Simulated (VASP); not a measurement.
# CsI (Pm-3m) in VASP: settings compared

The runs below take CsI through single point, with PBE, PBEsol.

All numbers are computed with VASP 6.6.1; they aren't measurements. Logs are shortened: lines on timing, memory, paths and dates and some standing lists are left out, and cuts for length are marked.

### 1 Starting point

Symmetry: Pm-3m, No. 221, cubic system. The conventional cell has a = 4.567 Å, b = 4.567 Å, c = 4.567 Å, α = 90.00°, β = 90.00°, γ = 90.00°. Cs (site symmetry m-3m) is surrounded by 8 I at 3.95 Å. I (site symmetry m-3m) has 8 Cs at 3.95 Å as nearest neighbours.

### 2 Single point, PBE

Input file INCAR:

```
SYSTEM = CsI
PREC = Accurate
ENCUT = 520
EDIFF = 1E-6
ISMEAR = 0
SIGMA = 0.1
LREAL = .FALSE.
LASPH = .TRUE.
NELM = 100
ALGO = Fast
ISIF = 2
LWAVE = .FALSE.
LCHARG = .TRUE.
GGA = PE
LELF = .TRUE.
LVHAR = .TRUE.
NBANDS = 15
```

Input file KPOINTS:

```
regular mesh
0
G
  4 4 4
  0 0 0
```

Input file POSCAR:

```
CsI
1.0
    4.5667000000      0.0000000000      0.0000000000
    0.0000000000      4.5667000000      0.0000000000
    0.0000000000      0.0000000000      4.5667000000
Cs I
1 1
Direct
    0.0000000000      0.0000000000      0.0000000000
    0.5000000000      0.5000000000      0.5000000000
```

Potentials or basis: VASP PAW PBE potentials, release 64 (Cs_sv, I).

Run with:

```
$ cat potpaw_PBE.64/Cs_sv/POTCAR potpaw_PBE.64/I/POTCAR > POTCAR
$ mpirun -np 1 vasp_std > vasp.out
```

OUTCAR:

```text
SYSTEM = CsI
   PREC = Accurate
   ENCUT = 520
   EDIFF = 1E-6
   ISMEAR = 0
   LREAL = .FALSE.
   LASPH = .TRUE.
   NELM = 100
   ISIF = 2
   GGA = PE

 ion  position               nearest neighbor table
   1  0.000  0.000  0.000-
   2  0.500  0.500  0.500-

  LATTYP: Found a simple cubic cell.
 ALAT       =     4.5667000000

  Lattice vectors:

 A1 = (   4.5667000000,   0.0000000000,   0.0000000000)
 A2 = (   0.0000000000,   4.5667000000,   0.0000000000)
 A3 = (   0.0000000000,   0.0000000000,   4.5667000000)

Analysis of symmetry for initial positions (statically):
=====================================================================
 Subroutine PRICEL returns:
 Original cell was already a primitive cell.

 Routine SETGRP: Setting up the symmetry group for a
 simple cubic supercell.

 Subroutine GETGRP returns: Found 48 space group operations
 (whereof 48 operations were pure point group operations)
 out of a pool of 48 trial point group operations.

The static configuration has the point symmetry O_h .

Analysis of symmetry for dynamics (positions and initial velocities):
=====================================================================
 Subroutine PRICEL returns:
 Original cell was already a primitive cell.

 Routine SETGRP: Setting up the symmetry group for a
 simple cubic supercell.

 Subroutine GETGRP returns: Found 48 space group operations
 (whereof 48 operations were pure point group operations)
 out of a pool of 48 trial point group operations.

The dynamic configuration has the point symmetry O_h .

 Subroutine INISYM returns: Found 48 space group operations
 (whereof 48 operations are pure point group operations),
 and found     1 'primitive' translations

----------------------------------------------------------------------------------------

                                     Primitive cell

  volume of cell :      95.2374

  direct lattice vectors                    reciprocal lattice vectors
     4.566700000  0.000000000  0.000000000     0.218976504  0.000000000  0.000000000
     0.000000000  4.566700000  0.000000000     0.000000000  0.218976504  0.000000000
     0.000000000  0.000000000  4.566700000     0.000000000  0.000000000  0.218976504

  length of vectors
     4.566700000  4.566700000  4.566700000     0.218976504  0.218976504  0.218976504

  position of ions in fractional coordinates (direct lattice)
     0.000000000  0.000000000  0.000000000
[... 74 lines left out ...]
   NELECT =      16.0000    total number of electrons
   NUPDOWN=      -1.0000    fix difference up-down
   EMIN   =  10.00;   EMAX   =-10.00  energy-range for DOS
   EFERMI =   0.00;   METHOD = LEGACY
   ISMEAR =     0;   SIGMA  =   0.10  broadening in eV -4-tet -1-fermi 0-gaus
   EFERMI_NEDOS =   21; number of points for ismear=-14 and -15
   IALGO  =     68    algorithm
   IMIX   =      4    mixing-type and parameters
     AMIX     =   0.40;   BMIX     =  1.00
     AMIX_MAG =   1.60;   BMIX_MAG =  1.00
  volume/ion in A,a.u.               =      47.62       321.35
  Fermi-wavevector in a.u.,A,eV,Ry     =   0.903328  1.707043 11.102385  0.816002
  Thomas-Fermi vector in A             =   2.026641
   LORBIT       =      0    0 simple, 1 ext, 2 COOP (PROOUT), +10 PAW based schemes
   GGA     = PE    functional components
   LHFCALC =     F    Hartree Fock is set to
   AEXX    =    0.0000 exact exchange contribution
   IVDW    =     0    specifies the selected vdW correction
   LEPSILON=     F    determine dielectric tensor
   LRPA    =     F    only Hartree local field effects (RPA)
 non-spin polarized calculation
 RMM-DIIS sequential band-by-band and
 Gauss-broadening in eV      SIGMA  =   0.10
  energy-cutoff  :      520.00
  volume of cell :       95.24
 maximum number of plane-waves:      2562
 NGX is ok and might be reduce to    36
   NGX = 17   NGY = 17   NGZ = 17

 number of electron      16.0000003 magnetization

 Free energy of the ion-electron system (eV)
  ---------------------------------------------------
  ext. energy  EPLUGINS =         0.00000000
  ---------------------------------------------------
  free energy    TOTEN  =        -5.42462853 eV

  energy without entropy =       -5.42462853  energy(sigma->0) =       -5.42462853

 E-fermi :   1.3025     XC(G=0):  -7.7674

 val. band max:        0.8162968191   @ k =   0.5000   0.5000   0.0000
 cond. band min:       4.6907288534   @ k =   0.0000   0.0000   0.0000
 fundamental gap:      3.8744320343
 Fermi energy:         1.3025183759

 k-point     1 :       0.0000    0.0000    0.0000
  band No.  band energies     occupation
      1     -19.5800      2.00000
      2      -9.8406      2.00000
      3      -6.2800      2.00000
      4      -6.2800      2.00000
      5      -6.2800      2.00000
      6       0.7274      2.00000
      7       0.7274      2.00000
      8       0.7274      2.00000
      9       4.6907      0.00000
     10       4.9948      0.00000
     11       4.9948      0.00000
     12       8.5736      0.00000
     13       8.5736      0.00000
     14       8.5736      0.00000
[... 149 lines left out ...]
      2      -9.5660      2.00000
      3      -6.5312      2.00000
      4      -6.5312      2.00000
      5      -6.5312      2.00000
      6      -0.4928      2.00000
      7      -0.4928      2.00000
      8      -0.4928      2.00000
      9       7.9892      0.00000
     10       7.9892      0.00000
     11       7.9892      0.00000
     12       8.6737      0.00000
     13       8.6737      0.00000
     14       8.6737      0.00000
     15      10.6042      0.00000

------------------------ aborting loop because EDIFF is reached ----------------------------------------

  FORCE on cell =-STRESS in cart. coord.  units (eV):
  Direction    XX          YY          ZZ          XY          YZ          ZX
  --------------------------------------------------------------------------------------
  -------------------------------------------------------------------------------------
  Total        0.4927287      0.4927287      0.4927287     -0.0000000      0.0000000      0.0000000
  in kB        8.2891694      8.2891694      8.2891694     -0.0000000      0.0000000      0.0000000
  external PRESSURE =       8.2891694 kB  Pullay stress =       0.0000000 kB

 VOLUME and BASIS-vectors are now :
 -----------------------------------------------------------------------------
  energy-cutoff  :      520.00
  volume of cell :       95.24
      direct lattice vectors                 reciprocal lattice vectors
     4.566700000  0.000000000  0.000000000     0.218976504  0.000000000  0.000000000
     0.000000000  4.566700000  0.000000000     0.000000000  0.218976504  0.000000000
     0.000000000  0.000000000  4.566700000     0.000000000  0.000000000  0.218976504

 POSITION                                       TOTAL-FORCE (eV/Angst)
 -----------------------------------------------------------------------------------
      0.00000      0.00000      0.00000         0.000000      0.000000      0.000000
      2.28335      2.28335      2.28335         0.000000      0.000000      0.000000
 -----------------------------------------------------------------------------------
    total drift:                               -0.000000      0.000000      0.000000

  FREE ENERGIE OF THE ION-ELECTRON SYSTEM (eV)
  ---------------------------------------------------
  free  energy   TOTEN  =        -5.4246285298 eV

  energy  without entropy=       -5.4246285298  energy(sigma->0) =       -5.42462853
```

OSZICAR:

```text
N       E                     dE             d eps       ncg     rms          rms(c)
DAV:   1     0.855119805739E+02    0.85512E+02   -0.61632E+03   300   0.881E+02
DAV:   2     0.190764595045E+01   -0.83604E+02   -0.77959E+02   414   0.142E+02
DAV:   3    -0.546427831899E+01   -0.73719E+01   -0.73505E+01   384   0.463E+01
DAV:   4    -0.556378880606E+01   -0.99510E-01   -0.99505E-01   388   0.657E+00
DAV:   5    -0.556487315660E+01   -0.10844E-02   -0.10843E-02   398   0.625E-01    0.160E+00
RMM:   6    -0.544543039133E+01    0.11944E+00   -0.94987E-02   313   0.112E+00    0.109E+00
RMM:   7    -0.542172566441E+01    0.23705E-01   -0.11361E-01   386   0.123E+00    0.621E-01
RMM:   8    -0.542492686442E+01   -0.32012E-02   -0.68644E-03   321   0.470E-01    0.171E-01
RMM:   9    -0.542456145938E+01    0.36541E-03   -0.12753E-03   381   0.178E-01    0.705E-02
RMM:  10    -0.542461226208E+01   -0.50803E-04   -0.34734E-04   360   0.979E-02    0.279E-02
RMM:  11    -0.542462807987E+01   -0.15818E-04   -0.55844E-05   375   0.452E-02    0.159E-02
RMM:  12    -0.542462852982E+01   -0.44995E-06   -0.84748E-06   362   0.186E-02
   1 F= -.54246285E+01 E0= -.54246285E+01  d E =-.142951E-12
```

stdout:

```text
POSCAR found type information on POSCAR CsI
 POSCAR found :  2 types and       2 ions
 scaLAPACK will be used
 LDA part: xc-table for (Slater+PW92), standard interpolation
 POSCAR, INCAR and KPOINTS ok, starting setup
 FFT: planning ... GRIDC
 FFT: planning ... GRID_SOFT
 FFT: planning ... GRID
 WAVECAR not read
 entering main loop
```

It took 29 s on 1 thread of Intel Xeon Platinum 8375C at 2.90GHz (Ice Lake), shared host; peak memory 0.2 GiB.

What came out:

```yaml
Free_energy: -5.4246 eV
Pressure: 0.8 GPa
Band_gap_on_the_k_mesh: 3.87 eV, indirect (least direct gap 3.96 eV)
```

Caveat: spin-orbit coupling is left out, which moves the levels of the heavy elements.

### 3 Single point, PBE (Cs replaced by K, lengths x 0.936, strained and moved within the space group)

Input file INCAR:

```
PREC = Accurate
ENCUT = 520
EDIFF = 1E-6
ISMEAR = 0
SIGMA = 0.1
LREAL = F
LASPH = T
NELM = 100
ALGO = Fast
ISIF = 2
LWAVE = F
LCHARG = F
GGA = PE
NBANDS = 15
```

Input file KPOINTS:

```
Automatic mesh
0
Gamma
  4 4 4
```

Input file POSCAR:

```
KI
1.0
    4.1427446465      0.0000000000      0.0000000000
    0.0000000000      4.1427446465      0.0000000000
    0.0000000000      0.0000000000      4.1427446465
K I
1 1
Direct
    0.0000000000      0.0000000000      0.0000000000
    0.5000000000      0.5000000000      0.5000000000
```

Potentials or basis: VASP PAW PBE potentials, release 64 (K_sv, I).

Run with:

```
$ cat potpaw_PBE.64/K_sv/POTCAR potpaw_PBE.64/I/POTCAR > POTCAR
$ mpirun -np 1 vasp_std > vasp.out
```

It took 8.9 s on 1 thread of Intel Xeon Platinum 8488C (Sapphire Rapids), shared host; peak memory 0.17 GiB.

Results (log left out):

- Free energy: -5.3379 eV
- Pressure: 2.6 GPa
- Band gap on the k mesh: 3.62 eV, indirect (least direct gap 3.79 eV)

Levels at points of the mesh, in eV from the valence-band top:
| k point | band 5 | band 6 | band 7 | band 8 | band 9 | band 10 | band 11 | band 12 |
| --- | --- | --- | --- | --- | --- | --- | --- | --- |
| (0.00, 0.00, 0.00) | -11.46 | -0.42 | -0.42 | -0.42 | 3.62 | 4.51 | 4.51 | 8.48 |
| (0.50, 0.00, 0.00) | -11.00 | -2.70 | -0.36 | -0.36 | 5.77 | 6.06 | 6.95 | 7.58 |
| (0.50, 0.50, 0.00) | -11.00 | -2.00 | -2.00 | 0.00 | 3.79 | 5.71 | 6.73 | 6.73 |
| (0.50, 0.50, 0.50) | -10.77 | -2.00 | -2.00 | -2.00 | 5.68 | 5.68 | 5.68 | 9.23 |

Caveat: spin-orbit coupling is left out, which moves the levels of the heavy elements.

### 4 Single point, PBE (strained and moved within a subgroup)

Input file INCAR:

```
ALGO = Normal
EDIFF = 1E-6
ENCUT = 520
GGA = PE
ISIF = 2
ISMEAR = 0
LASPH = T
LCHARG = T
LELF = T
LREAL = F
LVHAR = T
LWAVE = F
NBANDS = 15
NELM = 100
PREC = Accurate
SIGMA = 0.02
```

Input file KPOINTS:

```
k-points
0
Gamma
  6 6 6
```

Input file POSCAR:

```
CsI
1.0
    4.7137477400     -0.0913340000      0.0913340000
   -0.0913340000      4.7137477400      0.0913340000
    0.0913340000      0.0913340000      4.7137477400
Cs I
1 1
Direct
   -0.0126426143     -0.0126426143      0.0126426143
    0.5126426143      0.5126426143      0.4873573857
```

Potentials or basis: VASP PAW PBE potentials, release 64 (Cs_sv, I).

Run with:

```
$ cat potpaw_PBE.64/Cs_sv/POTCAR potpaw_PBE.64/I/POTCAR > POTCAR
$ mpirun -np 1 vasp_std > vasp.out
```

Run time: 27 s. Hardware: 1 thread of Intel Xeon Platinum 8488C (Sapphire Rapids), shared host; peak memory 0.22 GiB.

Results (log left out):

- Free energy: -5.4185 eV
- Pressure: 0.0 GPa
- Largest force: 0.170 eV/Å
- Band gap on the k mesh: 3.61 eV, indirect (least direct gap 3.70 eV)

Forces on the atoms (eV/Å):
```
Cs   0.098  0.098 -0.098
I   -0.098 -0.098  0.098
```

Stress tensor (GPa, compression positive):
```
-0.05  0.29 -0.29
 0.29 -0.05 -0.29
-0.29 -0.29 -0.05
```

Levels at points of the mesh, in eV from the valence-band top:
| k point | band 5 | band 6 | band 7 | band 8 | band 9 | band 10 | band 11 | band 12 |
| --- | --- | --- | --- | --- | --- | --- | --- | --- |
| (0.00, 0.00, 0.00) | -7.20 | -0.10 | -0.10 | -0.09 | 3.61 | 4.35 | 4.35 | 7.38 |
| (0.50, 0.00, 0.00) | -7.16 | -1.33 | -0.25 | -0.14 | 5.23 | 6.06 | 6.31 | 6.74 |
| (0.50, 0.50, 0.00) | -7.14 | -0.80 | -0.73 | 0.00 | 4.27 | 4.90 | 6.09 | 6.14 |
| (0.50, 0.50, 0.50) | -7.37 | -1.08 | -1.08 | -1.07 | 6.70 | 6.70 | 7.07 | 7.39 |

Caveat: spin-orbit coupling is left out, which moves the levels of the heavy elements. A k mesh can miss the band edges.

### 5 Single point, PBEsol (functional PBEsol, strained and moved within the space group)

Input file INCAR:

```
PREC = Accurate
ENCUT = 520
EDIFF = 1E-6
ISMEAR = 0
SIGMA = 0.02
LREAL = False
LASPH = True
NELM = 100
ALGO = Normal
ISIF = 2
LWAVE = False
LCHARG = False
GGA = PS
NBANDS = 15
```

Input file KPOINTS:

```
Automatic mesh
0
Gamma
  6 6 6
```

Input file POSCAR:

```
CsI
1.0
    4.6317298080      0.0000000000      0.0000000000
    0.0000000000      4.6317298080      0.0000000000
    0.0000000000      0.0000000000      4.6317298080
Cs I
1 1
Direct
    0.0000000000      0.0000000000      0.0000000000
    0.5000000000      0.5000000000      0.5000000000
```

Run with:

```
$ cat potpaw_PBE.64/Cs_sv/POTCAR potpaw_PBE.64/I/POTCAR > POTCAR
$ mpirun -np 1 vasp_std > vasp.out
```

Wall time 17 s (1 thread of Intel Xeon Platinum 8488C (Sapphire Rapids), shared host); peak memory 0.21 GiB.

Results (log left out):

```yaml
Free_energy: -5.7545 eV
Pressure: -0.8 GPa
Band_gap_on_the_k_mesh: 3.58 eV, indirect (least direct gap 3.67 eV)
```

Levels at points of the mesh, in eV from the valence-band top:
```
           k point  band 6  band 7  band 8  band 9  band 10  band 11
(0.00, 0.00, 0.00)   -0.10   -0.10   -0.10    3.58     4.15     4.15
(0.50, 0.00, 0.00)   -1.50   -0.23   -0.23    5.13     6.16     6.45
(0.50, 0.50, 0.00)   -0.84   -0.84    0.00    4.14     4.80     6.03
(0.50, 0.50, 0.50)   -1.23   -1.23   -1.23    6.93     6.93     6.93
```

Caveat: the PAW data sets were made with another functional, which shifts forces and pressure a little; spin-orbit coupling is left out, which moves the levels of the heavy elements.

### 6 Summary

```tsv
level	potentials or basis	cell	k mesh	smearing	gap on the mesh (eV)	pressure (GPa)
PBE	VASP PAW PBE potentials, release 64 (Cs_sv, I)	as given	4 × 4 × 4	gaussian 0.1 eV	3.87	0.8
PBE	VASP PAW PBE potentials, release 64 (K_sv, I)	Cs replaced by K, lengths x 0.936, strained and moved within the space group	4 × 4 × 4	gaussian 0.1 eV	3.62	2.6
PBE	VASP PAW PBE potentials, release 64 (Cs_sv, I)	strained and moved within a subgroup	6 × 6 × 6	gaussian 0.02 eV	3.61	0.0
PBEsol	VASP PAW PBE potentials, release 64 (Cs_sv, I)	functional PBEsol, strained and moved within the space group	6 × 6 × 6	gaussian 0.02 eV	3.58	-0.8
```

Alike in all rows: task single point; no spin polarisation; cutoff (eV) 520.

Caveats: spin-orbit coupling is left out, which moves the levels of the heavy elements; the PAW data sets were made with another functional, which shifts forces and pressure a little (some runs).

Total energies depend on the potentials used, so only differences within one code and one set of settings carry meaning.
